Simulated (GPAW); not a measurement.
TiAg:

```
Ag Ti
1.0
     2.90381    0.00000    0.00000
     0.00000    2.90381    0.00000
     0.00000    0.00000    8.13270
Ag Ti
2 2
Direct
  0.50000 0.00000 0.62675
  0.00000 0.50000 0.37325
  0.50000 0.00000 0.11651
  0.00000 0.50000 0.88349
```

The cell comes from a database or a generator and needn't be the stable form of this composition.

* Program: GPAW 26.7.0
* Task: relaxation of cell and atoms
* Functional: PBEsol
* Dispersion: D3
* Potentials or basis: PAW data sets generated in the run's folder for this functional
* Cutoff: 600 eV
* Basis: pw
* k mesh: 6 × 6 × 3
* Occupations: fermi-dirac, width 0.05 eV
* Spin: no spin polarisation

At the start: pressure -8.0 GPa; volume 17.14 Å³/atom.

Problem. How do energy, volume and symmetry change on relaxing?

Solution. Over 15 steps the energy falls by 30.2 meV/atom and the volume is 15.96 Å³/atom (-6.9 %); space group P4/nmm (No. 129, to 0.05 Å).

Step by step:
```
step  energy change (eV)  largest force (eV/Å)  pressure (GPa)  volume (Å³)
   1              0.0000                0.0864           -8.01        68.58
   2             -0.0284                0.0773           -7.13        67.95
   3             -0.1113                0.2793            0.79        63.51
   4             -0.1154                0.1946           -0.10        63.90
   5             -0.1174                0.1076           -0.30        63.96
   6             -0.1187                0.0312           -0.15        63.84
   7             -0.1187                0.0290            0.01        63.75
   8             -0.1188                0.0364            0.22        63.65
   9             -0.1190                0.0400            0.39        63.57
  10             -0.1195                0.0377            0.41        63.57
  11             -0.1201                0.0598            0.21        63.67
  12             -0.1205                0.0591           -0.01        63.79
  13             -0.1208                0.0468           -0.14        63.85
  14             -0.1209                0.0241           -0.20        63.87
  15             -0.1208                0.0048           -0.13        63.84
```

Final structure:
```
Ag Ti
1.0
     2.86076    0.00000    0.00000
     0.00000    2.86076    0.00000
     0.00000    0.00000    7.80070
Ag Ti
2 2
Direct
  0.50000 0.00000 0.62502
  0.00000 0.50000 0.37498
  0.50000 0.00000 0.11859
  0.00000 0.50000 0.88141
```

Caveat: the k mesh is coarse (spacing up to 0.36 Å⁻¹), so the values aren't converged; the real-space grid changes only in steps as the cell moves; pairwise dispersion overbinds metals, which lowers pressure and volume.

Cost: the PBEsol+D3 cell relaxation behind this (4 atoms in its input) took 12 min (wall time) on one thread of Arm Neoverse V1. The host was shared, so the time is rough.
